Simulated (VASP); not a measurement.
# AlHO2 (Pnma) in VASP: single point with PBE

Aim: the single point of AlHO2 with PBE.

All numbers are computed with VASP 6.6.1; they aren't measurements. Logs are shortened: lines on timing, memory, paths and dates and some standing lists are left out, and cuts for length are marked.

### 1 The undisturbed crystal

Symmetry: Pnma, No. 62, orthorhombic system. Conventional cell: a = 9.390 Å, b = 2.840 Å, c = 4.400 Å, α = 90.00°, β = 90.00°, γ = 90.00°. Al (site symmetry m) has 2 H at 1.55 Å as nearest neighbours. H (site symmetry -1) is surrounded by 2 O at 1.26 Å and 2 H at 1.42 Å. Around O (site symmetry m) lie 3 Al at 1.83 to 1.86 Å. O (site symmetry m) has 2 H at 1.26 Å as nearest neighbours.

### 2 Single point, PBE (ions relaxed at fixed cell)

Input file INCAR:

```
SYSTEM = AlHO2
  ALGO = Fast
  EDIFF = 1E-7
  ENCUT = 520
  GGA = PE
  ISIF = 2
  ISMEAR = -1
  LASPH = .TRUE.
  LCHARG = .TRUE.
  LELF = .TRUE.
  LREAL = Auto
  LVHAR = .TRUE.
  LWAVE = .FALSE.
  NBANDS = 46
  NELM = 60
  PREC = Accurate
  SIGMA = 0.02
```

Input file KPOINTS:

```
k-points
0
G
  3 8 5
  0 0 0
```

Input file POSCAR:

```
AlHO2
1.0
    9.3900000000      0.0000000000      0.0000000000
    0.0000000000      2.8400000000      0.0000000000
    0.0000000000      0.0000000000      4.4000000000
Al H O
4 4 8
Direct
    0.1771107669      0.7500000000      0.8822711120
    0.8228892331      0.2500000000      0.1177288880
    0.3228892331      0.2500000000      0.3822711120
    0.6771107669      0.7500000000      0.6177288880
    0.0000000000      0.0000000000      0.0000000000
    0.0000000000      0.5000000000      0.0000000000
    0.5000000000      0.0000000000      0.5000000000
    0.5000000000      0.5000000000      0.5000000000
    0.8117356571      0.7500000000      0.3502014791
    0.1882643429      0.2500000000      0.6497985209
    0.6882643429      0.2500000000      0.8502014791
    0.3117356571      0.7500000000      0.1497985209
    0.9251345462      0.7500000000      0.8592905420
    0.0748654538      0.2500000000      0.1407094580
    0.5748654538      0.2500000000      0.3592905420
    0.4251345462      0.7500000000      0.6407094580
```

Potentials or basis: VASP PAW PBE potentials, release 64 (Al, H, O).

Launch:

```console
$ cat potpaw_PBE.64/Al/POTCAR potpaw_PBE.64/H/POTCAR potpaw_PBE.64/O/POTCAR > POTCAR
$ mpirun -np 1 vasp_std > vasp.out
```

OUTCAR:

```text
SYSTEM = AlHO2
   EDIFF = 1E-7
   ENCUT = 520
   GGA = PE
   ISIF = 2
   ISMEAR = -1
   LASPH = .TRUE.
   LREAL = Auto
   NELM = 60
   PREC = Accurate

 ion  position               nearest neighbor table
   1  0.177  0.750  0.882-  12 1.73  10 1.75  10 1.75   6 1.88   5 1.88  14 2.06  14 2.06  13 2.37
                            16 2.56   3 2.95   3 2.95   3 2.95   3 2.95
   2  0.823  0.250  0.118-  11 1.73   9 1.75   9 1.75   6 1.88   5 1.88  13 2.06  13 2.06  14 2.37
                            15 2.56   4 2.95   4 2.95   4 2.95   4 2.95
   3  0.323  0.250  0.382-  10 1.73  12 1.75  12 1.75   8 1.88   7 1.88  16 2.06  16 2.06  15 2.37
                            14 2.56   1 2.95   1 2.95   1 2.95   1 2.95
   4  0.677  0.750  0.618-   9 1.73  11 1.75  11 1.75   8 1.88   7 1.88  15 2.06  15 2.06  16 2.37
                            13 2.56   2 2.95   2 2.95   2 2.95   2 2.95
   5  0.000  0.000  0.000-  13 1.18  14 1.18   1 1.88   2 1.88
   6  0.000  0.500  0.000-  13 1.18  14 1.18   1 1.88   2 1.88
   7  0.500  0.000  0.500-  15 1.18  16 1.18   3 1.88   4 1.88
   8  0.500  0.500  0.500-  15 1.18  16 1.18   3 1.88   4 1.88
   9  0.812  0.750  0.350-   4 1.73   2 1.75   2 1.75
  10  0.188  0.250  0.650-   3 1.73   1 1.75   1 1.75
  11  0.688  0.250  0.850-   2 1.73   4 1.75   4 1.75
  12  0.312  0.750  0.150-   1 1.73   3 1.75   3 1.75
  13  0.925  0.750  0.859-   5 1.18   6 1.18   2 2.06   2 2.06   1 2.37   4 2.56
  14  0.075  0.250  0.141-   5 1.18   6 1.18   1 2.06   1 2.06   2 2.37   3 2.56
  15  0.575  0.250  0.359-   7 1.18   8 1.18   4 2.06   4 2.06   3 2.37   2 2.56
  16  0.425  0.750  0.641-   7 1.18   8 1.18   3 2.06   3 2.06   4 2.37   1 2.56

  LATTYP: Found a simple orthorhombic cell.
 ALAT       =     2.8400000000
 B/A-ratio  =     1.5492957746
 C/A-ratio  =     3.3063380282

  Lattice vectors:

 A1 = (   0.0000000000,   2.8400000000,   0.0000000000)
 A2 = (   0.0000000000,   0.0000000000,   4.4000000000)
 A3 = (   9.3900000000,   0.0000000000,   0.0000000000)

Analysis of symmetry for initial positions (statically):
=====================================================================
 Subroutine PRICEL returns:
 Original cell was already a primitive cell.

 Routine SETGRP: Setting up the symmetry group for a
 simple orthorhombic supercell.

 Subroutine GETGRP returns: Found  8 space group operations
 (whereof  2 operations were pure point group operations)
 out of a pool of  8 trial point group operations.

The static configuration has the point symmetry S_2 .
 The point group associated with its full space group is D_2h.

Analysis of symmetry for dynamics (positions and initial velocities):
=====================================================================
 Subroutine PRICEL returns:
 Original cell was already a primitive cell.

 Routine SETGRP: Setting up the symmetry group for a
 simple orthorhombic supercell.

 Subroutine GETGRP returns: Found  8 space group operations
 (whereof  2 operations were pure point group operations)
 out of a pool of  8 trial point group operations.

The dynamic configuration has the point symmetry S_2 .
 The point group associated with its full space group is D_2h.

 Subroutine INISYM returns: Found  8 space group operations
 (whereof  2 operations are pure point group operations),
 and found     1 'primitive' translations

----------------------------------------------------------------------------------------

                                     Primitive cell

  volume of cell :     117.3374

  direct lattice vectors                    reciprocal lattice vectors
     9.390000000  0.000000000  0.000000000     0.106496273  0.000000000  0.000000000
     0.000000000  2.840000000  0.000000000     0.000000000  0.352112676  0.000000000
     0.000000000  0.000000000  4.400000000     0.000000000  0.000000000  0.227272727

  length of vectors
     9.390000000  2.840000000  4.400000000     0.106496273  0.352112676  0.227272727

  position of ions in fractional coordinates (direct lattice)
     0.177110767  0.750000000  0.882271112
     0.822889233  0.250000000  0.117728888
     0.322889233  0.250000000  0.382271112
     0.677110767  0.750000000  0.617728888
     0.000000000  0.000000000  0.000000000
     0.000000000  0.500000000  0.000000000
[... 8 lines left out ...]
     0.574865454  0.250000000  0.359290542
     0.425134546  0.750000000  0.640709458

  ion indices of the primitive-cell ions
   primitive index   ion index
                 1           1
                 2           2
                 3           3
                 4           4
                 5           5
                 6           6
[... 8 lines left out ...]
                15          15
                16          16

----------------------------------------------------------------------------------------

 KPOINTS: k-points

Automatic generation of k-mesh.
 Grid dimensions read from file:
 generate k-points for:    3    8    5

 Generating k-lattice:

  Cartesian coordinates                     Fractional coordinates (reciprocal lattice)
     0.035498758  0.000000000  0.000000000     0.333333333  0.000000000  0.000000000
     0.000000000  0.044014085  0.000000000     0.000000000  0.125000000  0.000000000
     0.000000000  0.000000000  0.045454545     0.000000000  0.000000000  0.200000000

  Length of vectors
     0.035498758  0.044014085  0.045454545

  Shift w.r.t. Gamma in fractional coordinates (k-lattice)
     0.000000000  0.000000000  0.000000000

 Subroutine IBZKPT returns following result:
 ===========================================

 Found     30 irreducible k-points:

 Following reciprocal coordinates:
            Coordinates               Weight
  0.000000  0.000000  0.000000      1.000000
  0.333333  0.000000  0.000000      2.000000
  0.000000  0.125000  0.000000      2.000000
  0.333333  0.125000  0.000000      4.000000
  0.000000  0.250000  0.000000      2.000000
  0.333333  0.250000  0.000000      4.000000
[... 16 lines left out ...]
  0.000000  0.125000  0.400000      4.000000
  0.333333  0.125000  0.400000      8.000000
 [... further k-points ...]
   k-points           NKPTS =     30   k-points in BZ     NKDIM =     30   number of bands    NBANDS=     46
   number of dos      NEDOS =    301   number of ions     NIONS =     16
   total plane-waves  NPLWV =  60480
   dimension x,y,z NGX =    70 NGY =   24 NGZ =   36
   dimension x,y,z NGXF=   140 NGYF=   48 NGZF=   72
   ions per type =               4   4   8
   NGX,Y,Z   is equivalent  to a cutoff of  12.39, 14.05, 13.60 a.u.
   NGXF,Y,Z  is equivalent  to a cutoff of  24.79, 28.10, 27.20 a.u.
 SYSTEM =  AlHO2
   PREC   = accura    normal or accurate (medium, high low for compatibility)
   ISTART =      0    job   : 0-new  1-cont  2-samecut
   ICHARG =      2    charge: 1-file 2-atom 10-const
   ISPIN  =      1    spin polarized calculation?
   LNONCOLLINEAR =      F non collinear calculations
   LSORBIT =      F    spin-orbit coupling
   LASPH  =      T    aspherical Exc in radial PAW
   ENCUT  =  520.0 eV  38.22 Ry    6.18 a.u.  17.46  5.28  8.18*2*pi/ulx,y,z
   NELM   =     60;   NELMIN=  2; NELMDL= -5     # of ELM steps
   EDIFF  = 0.1E-06   stopping-criterion for ELM
   LREAL  =      T    real-space projection
   EDIFFG = 0.1E-05   stopping-criterion for IOM
   NSW    =      0    number of steps for IOM
   IBRION =     -1    ionic relax: 0-MD 1-quasi-New 2-CG
   NFREE  =      0    steps in history (QN), initial steepest desc. (CG)
   ISIF   =      2    stress and relaxation
   ISYM   =      2    0-nonsym 1-usesym 2-fastsym
   POTIM  = 0.5000    time-step for ionic-motion
   TEBEG  =    0.0;   TEEND  =   0.0 temperature during run
   PSTRESS=    0.0 pullay stress
   NELECT =      64.0000    total number of electrons
   NUPDOWN=      -1.0000    fix difference up-down
   EMIN   =  10.00;   EMAX   =-10.00  energy-range for DOS
   EFERMI =   0.00;   METHOD = LEGACY
   ISMEAR =    -1;   SIGMA  =   0.02  broadening in eV -4-tet -1-fermi 0-gaus
   EFERMI_NEDOS =   21; number of points for ismear=-14 and -15
   IALGO  =     68    algorithm
   IMIX   =      4    mixing-type and parameters
     AMIX     =   0.40;   BMIX     =  1.00
     AMIX_MAG =   1.60;   BMIX_MAG =  1.00
  volume/ion in A,a.u.               =       7.33        49.49
  Fermi-wavevector in a.u.,A,eV,Ry     =   1.337589  2.527676 24.342779  1.789144
  Thomas-Fermi vector in A             =   2.466126
   LORBIT       =      0    0 simple, 1 ext, 2 COOP (PROOUT), +10 PAW based schemes
   GGA     = PE    functional components
   LHFCALC =     F    Hartree Fock is set to
   AEXX    =    0.0000 exact exchange contribution
   IVDW    =     0    specifies the selected vdW correction
   LEPSILON=     F    determine dielectric tensor
   LRPA    =     F    only Hartree local field effects (RPA)
 non-spin polarized calculation
 RMM-DIIS sequential band-by-band and
  energy-cutoff  :      520.00
  volume of cell :      117.34
 maximum number of plane-waves:      3182
 NGX is ok and might be reduce to    70
   NGX = 35   NGY = 11   NGZ = 17

 number of electron      64.0000019 magnetization

 Free energy of the ion-electron system (eV)
  ---------------------------------------------------
  ext. energy  EPLUGINS =         0.00000000
  ---------------------------------------------------
  free energy    TOTEN  =       -94.48073164 eV

  energy without entropy =      -94.48073164  energy(sigma->0) =      -94.48073164

 E-fermi :   5.1442     XC(G=0): -10.9937

 val. band max:        4.6954291771   @ k =   0.0000   0.0000   0.0000
 cond. band min:      10.0684289872   @ k =   0.0000   0.0000   0.0000
 fundamental gap:      5.3729998101
 Fermi energy:         5.1441675387

 k-point     1 :       0.0000    0.0000    0.0000
  band No.  band energies     occupation
      1     -16.7390      2.00000
      2     -16.4935      2.00000
      3     -14.4220      2.00000
      4     -13.5770      2.00000
      5     -12.8798      2.00000
      6     -12.7923      2.00000
[... 36 lines left out ...]
     43      17.2287      0.00000
     44      17.4297      0.00000

 k-point     2 :       0.3333    0.0000    0.0000
  band No.  band energies     occupation
      1     -16.6855      2.00000
      2     -16.5640      2.00000
      3     -14.2410      2.00000
      4     -13.8382      2.00000
      5     -12.8342      2.00000
      6     -12.8016      2.00000
[... 36 lines left out ...]
     43      17.1729      0.00000
     44      17.3907      0.00000

 k-point     3 :       0.0000    0.1250    0.0000
  band No.  band energies     occupation
      1     -16.5570      2.00000
      2     -16.3156      2.00000
      3     -14.3121      2.00000
      4     -13.4748      2.00000
      5     -12.8635      2.00000
      6     -12.7496      2.00000
[... 36 lines left out ...]
     43      16.9376      0.00000
     44      17.0744      0.00000

 k-point     4 :       0.3333    0.1250    0.0000
  band No.  band energies     occupation
      1     -16.5045      2.00000
      2     -16.3851      2.00000
      3     -14.1358      2.00000
      4     -13.7406      2.00000
      5     -12.7996      2.00000
      6     -12.7597      2.00000
[... 882 lines left out ...]
     43      17.5863      0.00000
     44      17.7514      0.00000

 k-point    23 :       0.0000    0.1250    0.4000
  band No.  band energies     occupation
      1     -16.3958      2.00000
      2     -16.3198      2.00000
      3     -13.8034      2.00000
      4     -13.3773      2.00000
      5     -13.3166      2.00000
      6     -13.1622      2.00000
[... 36 lines left out ...]
     43      17.0284      0.00000
     44      17.4393      0.00000

 k-point    24 :       0.3333    0.1250    0.4000
  band No.  band energies     occupation
      1     -16.3775      2.00000
      2     -16.3394      2.00000
      3     -13.7353      2.00000
      4     -13.5596      2.00000
      5     -13.2002      2.00000
      6     -13.1598      2.00000
[... 36 lines left out ...]
     43      17.1123      0.00000
     44      17.2971      0.00000

 [... further k-points ...]

 [bands above 44 left out]

------------------------ aborting loop because EDIFF is reached ----------------------------------------

  FORCE on cell =-STRESS in cart. coord.  units (eV):
  Direction    XX          YY          ZZ          XY          YZ          ZX
  --------------------------------------------------------------------------------------
  -------------------------------------------------------------------------------------
  Total       27.1324704     16.7812176     27.2701630      0.0000000      0.0000000      0.0000000
  in kB      370.4787570    229.1381713    372.3588738      0.0000000      0.0000000      0.0000000
  external PRESSURE =     323.9919340 kB  Pullay stress =       0.0000000 kB

 VOLUME and BASIS-vectors are now :
 -----------------------------------------------------------------------------
  energy-cutoff  :      520.00
  volume of cell :      117.34
      direct lattice vectors                 reciprocal lattice vectors
     9.390000000  0.000000000  0.000000000     0.106496273  0.000000000  0.000000000
     0.000000000  2.840000000  0.000000000     0.000000000  0.352112676  0.000000000
     0.000000000  0.000000000  4.400000000     0.000000000  0.000000000  0.227272727

 POSITION                                       TOTAL-FORCE (eV/Angst)
 -----------------------------------------------------------------------------------
      1.66307      2.13000      3.88199         0.016709     -0.000000     -0.039329
      7.72693      0.71000      0.51801        -0.016709      0.000000      0.039329
      3.03193      0.71000      1.68199        -0.016709     -0.000000     -0.039329
      6.35807      2.13000      2.71801         0.016709     -0.000000      0.039329
      0.00000      0.00000      0.00000        -0.000000     -0.000000      0.000000
      0.00000      1.42000      0.00000        -0.000000     -0.000000      0.000000
[... 8 lines left out ...]
      5.39799      0.71000      1.58088         0.045640      0.000000     -0.028649
      3.99201      2.13000      2.81912        -0.045640     -0.000000      0.028649
 -----------------------------------------------------------------------------------
    total drift:                                0.000000     -0.000000      0.000000

  FREE ENERGIE OF THE ION-ELECTRON SYSTEM (eV)
  ---------------------------------------------------
  free  energy   TOTEN  =       -94.4807316401 eV

  energy  without entropy=      -94.4807316401  energy(sigma->0) =      -94.48073164
```

It took 3.6 min on 1 thread of Intel Xeon Platinum 8488C (Sapphire Rapids), shared host; peak memory 0.28 GiB.

What came out:

```
Free energy            : -94.4807 eV
Pressure               : 32.4 GPa
Largest force          : 0.054 eV/Å
Band gap on the k mesh : 5.37 eV, direct
```

Forces on the atoms (eV/Å):
```
Al   0.017  0.000 -0.039
Al  -0.017  0.000  0.039
Al  -0.017  0.000 -0.039
Al   0.017  0.000  0.039
H    0.000  0.000  0.000
H    0.000  0.000  0.000
H    0.000  0.000  0.000
H    0.000  0.000  0.000
O   -0.008  0.000 -0.028
O    0.008  0.000  0.028
O    0.008  0.000 -0.028
O   -0.008  0.000  0.028
O   -0.046  0.000 -0.029
O    0.046  0.000  0.029
O    0.046  0.000 -0.029
O   -0.046  0.000  0.029
```

Stress tensor (GPa, compression positive):
```
37.05  0.00  0.00
 0.00 22.91  0.00
 0.00  0.00 37.24
```

Levels at points of the mesh, in eV from the valence-band top:
```tsv
k point	band 29	band 30	band 31	band 32	band 33	band 34	band 35	band 36
(0.00, 0.00, 0.00)	-1.07	-0.59	-0.55	0.00	5.37	7.14	7.84	7.95
(0.00, 0.50, 0.00)	-0.84	-0.84	-0.68	-0.68	7.83	7.83	9.13	9.13
```

Caveat: the pressure on the cell as given is tens of GPa; an odd mesh through Γ misses points on the zone boundary, where band edges often lie.
